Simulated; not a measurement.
Set up this calculation, as the native input.

```yaml
Task: single point
Functional: PBEsol
Potentials_or_basis: built-in PAW
Cutoff: "420 eV (not typed: the program's choice for these potentials)"
k_mesh: 7 × 7 × 6
Occupations: fermi-dirac, width 0.05 eV
Spin: collinear spin, ferromagnetic start
Starting_moments: "[1.0, 0.0, 0.0] μB"
Fixed_moment: 1 μB
```

Crystal: YbSi2.

```
Yb Si
1.0
     3.77100    0.00000    0.00000
    -1.88550    3.26578    0.00000
     0.00000    0.00000    4.09800
Yb Si
1 2
Direct
  0.00000 0.00000 0.00000
  0.66667 0.33333 0.50000
  0.33333 0.66667 0.50000
```

These files were run (other wordings do the same):

input.yaml

```yaml
crystal:
  lattice:
    - [3.771, 0.0, 0.0]
    - [-1.8855, 3.2657817977, 0.0]
    - [0.0, 0.0, 4.098]
  atoms:
    - { symbol: Yb, position: [0.0, 0.0, 0.0], spin: 1.0 }
    - { symbol: Si, position: [0.6666666667, 0.3333333333, 0.5] }
    - { symbol: Si, position: [0.3333333333, 0.6666666667, 0.5] }
hamiltonian:
  xc: pbesol
  pseudopotentials: { kind: paw }
magnetization:
  spin_polarized: true
  initial_magnetization: 1.0
  spin_locking: { lock_magnetization: hard }
kpoints:
  mp_grid: { grid: [7, 7, 6] }
scf:
  occupations: { method: fermi_dirac, width: 0.05 }
  lower_state_search: "off"
output:
  forces: true
  stress: true
  eigenvalues: true
  write_density: true
  write_potential: true
  elf: true
  volumetric_format: npy
```

Potentials or basis: built-in PAW.

Launch:

```console
$ dft run input.yaml --threads 2 --pin off --max-ram 5632MiB --backend cpu --events-out ev --progress --plain --runs-dir out
```

It gave:

```
Pressure        : 13.0 GPa
Net moment      : 1.00 μB per cell
Absolute moment : 1.00 μB per cell
Site moments    : Yb +0.43; Si +0.07 μB
```

Caveat: spin-orbit coupling is left out, which moves the levels of the heavy elements; the total moment is fixed, so each spin has its own Fermi level; without U or exact exchange the f levels are misplaced, which can close gaps and shift moments and volumes; the PAW data sets come from PBE, with cores solved anew for the run's functional, which leaves a small shift of forces and pressure; the thresholds are loose for stress.

It took 13 s on 2 threads of Intel(R) Xeon(R) Processor @ 2.50GHz (Skylake/Cascade Lake), with other jobs on the host, peak memory 0.4 GiB.
